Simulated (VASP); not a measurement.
Input of a VASP 6.6.1 run:

The input POSCAR:

```
CuCl
1.0
    3.9100000000      0.0000000000      0.0000000000
   -1.9550000000      3.3861593288      0.0000000000
    0.0000000000      0.0000000000      6.4200000000
Cu Cl
2 2
Direct
    0.6666666667      0.3333333333      0.5000000000
    0.3333333333      0.6666666667      0.0000000000
    0.6666666667      0.3333333333      0.8850000000
    0.3333333333      0.6666666667      0.3850000000
```

File INCAR.step1:

```
SYSTEM = CuCl
ALGO = Normal ; EDIFF = 1E-5
ENCUT = 520 ; GGA = PE
ISIF = 2 ; ISMEAR = 0
KPAR = 4 ; LASPH = .True.
LCHARG = .False. ; LMAXMIX = 4
LREAL = .False. ; LWAVE = .True.
NBANDS = 26 ; NELM = 100
PREC = Accurate ; SIGMA = 0.02
```

Contents of INCAR.step2:

```
SYSTEM = CuCl
ALGO = Normal ; EDIFF = 1E-7
ENCUT = 520 ; GGA = PE
HFSCREEN = 0.2 ; ISIF = 2
ISMEAR = 0 ; ISTART = 1
KPAR = 4 ; LASPH = .True.
LCHARG = .False. ; LHFCALC = .True.
LMAXMIX = 4 ; LREAL = .False.
LWAVE = .False. ; NBANDS = 26
NELM = 100 ; PREC = Accurate
PRECFOCK = Fast ; SIGMA = 0.02
```

File KPOINTS:

```
k-points
0
Gamma
  6 6 4
  0 0 0
```

File KPOINTS_OPT:

```
path GMKGALHA,LM,KH
10
line-mode
reciprocal
 0.0000000000  0.0000000000  0.0000000000  G
 0.5000000000  0.0000000000  0.0000000000  M

 0.5000000000  0.0000000000  0.0000000000  M
 0.3333333333  0.3333333333  0.0000000000  K

 0.3333333333  0.3333333333  0.0000000000  K
 0.0000000000  0.0000000000  0.0000000000  G

 0.0000000000  0.0000000000  0.0000000000  G
 0.0000000000  0.0000000000  0.5000000000  A

 0.0000000000  0.0000000000  0.5000000000  A
 0.5000000000  0.0000000000  0.5000000000  L

 0.5000000000  0.0000000000  0.5000000000  L
 0.3333333333  0.3333333333  0.5000000000  H

 0.3333333333  0.3333333333  0.5000000000  H
 0.0000000000  0.0000000000  0.5000000000  A

 0.5000000000  0.0000000000  0.5000000000  L
 0.5000000000  0.0000000000  0.0000000000  M

 0.3333333333  0.3333333333  0.0000000000  K
 0.3333333333  0.3333333333  0.5000000000  H
```

Potentials or basis: VASP PAW PBE potentials, release 64 (Cu, Cl).

Run with:

```bash
$ cat potpaw_PBE.64/Cu/POTCAR potpaw_PBE.64/Cl/POTCAR > POTCAR
$ cp INCAR.step1 INCAR
$ mpirun -np 4 vasp_std > vasp.out
$ cp INCAR.step2 INCAR
$ mpirun -np 4 vasp_std > vasp.out
```

(1) Predict the band gap on the k mesh.

(2) Estimate the pressure.

## Answers

(1) 2.28 eV, direct.

(2) -2.0 GPa.

Caveat: the PAW data sets were made with another functional, which shifts forces and pressure a little.

Time and hardware: the HSE06 band structure behind this (4 atoms in its input) took 45 min of wall time on 4 MPI ranks of Intel Xeon 6975P-C (Granite Rapids). The host was shared with other jobs.
